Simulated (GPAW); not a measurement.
ZnPt:

```xyz
2
Lattice="2.8640 0.0000 0.0000 0.0000 2.8640 0.0000 0.0000 0.0000 3.5100" Properties=species:S:1:pos:R:3 pbc="T T T"
Pt    0.0000    0.0000    0.0000
Zn    1.4320    1.4320    1.7550
```

Base run:

| Item | Value |
| --- | --- |
| Program | GPAW 26.7.0 |
| Functional | LDA |
| Potentials or basis | the program's PAW data sets (release 1.2.1) made for this functional |
| Cutoff | 600 eV |
| Basis | pw |
| k mesh | 9 × 9 × 8 |
| Occupations | fermi-dirac, width 0.05 eV |
| Spin | no spin polarisation |

Its results: pressure -11.4 GPa.

The run is repeated on the same cell with these changes: functional from LDA to PBE; potentials or basis from the program's PAW data sets (release 1.2.1) made for this functional to GPAW PAW data sets (gpaw-data 1.2.1). What comes out?

Pressure 2.3 GPa.

Wall time of the runs with 2 atoms in the input: LDA band structure, 41 s; PBE band structure, 43 s. They ran on one thread of Arm Neoverse V2. Each time covers all that its run computed. The hosts were shared with other jobs.
